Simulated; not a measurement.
**ZrO2, one structure, two calculations**

Cell: a refined structure from the COD, its atoms then relaxed with PBE in this cell.

```cif
data_ZrO2
_symmetry_space_group_name_H-M 'P4_2/nmc:1'
_symmetry_Int_Tables_number 137
_cell_length_a 3.5961
_cell_length_b 3.5961
_cell_length_c 5.1770
_cell_angle_alpha 90.000
_cell_angle_beta 90.000
_cell_angle_gamma 90.000
loop_
_atom_site_label
_atom_site_type_symbol
_atom_site_symmetry_multiplicity
_atom_site_Wyckoff_symbol
_atom_site_fract_x
_atom_site_fract_y
_atom_site_fract_z
Zr Zr 2 a 0.0000 0.0000 0.0000
O O 4 d 0.0000 0.5000 0.2012
```

One atom of each set is listed.

First run. Computed with an electronic-structure code: DFT, PBE, plane waves and PAW, scalar-relativistic, 420 eV cutoff, Γ-centred 8×8×6 k-points, Fermi–Dirac smearing 0.02 eV.

```tsv
site	V_zz (10²¹ V/m²)	η
Zr	5.23	0.00
O	0.92	0.03
```

Second run. The same atoms and settings, except that the functional is r2SCAN and the cutoff is 500 eV.

**Question.** What does the second run give?

**Answer.** 

```json
{"site": "Zr", "V_zz": "5.29", "η": "0.00", "change of V_zz": "+0.06"}
{"site": "O", "V_zz": "0.95", "η": "0.07", "change of V_zz": "+0.03"}
```

The largest change of V_zz is on Zr, from 5.23 to 5.29. In per cent, |V_zz| changes by +1 on Zr, +3 on O (all sites that start above 0.5).

Without spin–orbit coupling (the program notes it for Zr) the gradients can shift by some per cent, and by up to a factor of two, as the program warns.
For the first run: At this cell the PBE pressure is 6 GPa, so with PBE the cell would grow if it were relaxed.

Time and hardware: two timed runs behind this (inputs of 6 atoms) took 12 s of wall time each, on one thread of Intel Xeon 6975P-C (Granite Rapids). Launch command: `dft run input.yaml --threads 1 --pin off --max-ram 3072MiB --backend cpu --events-out ev --progress --plain --runs-dir out`. The hosts were shared, so the times are rough. The program was a development build.
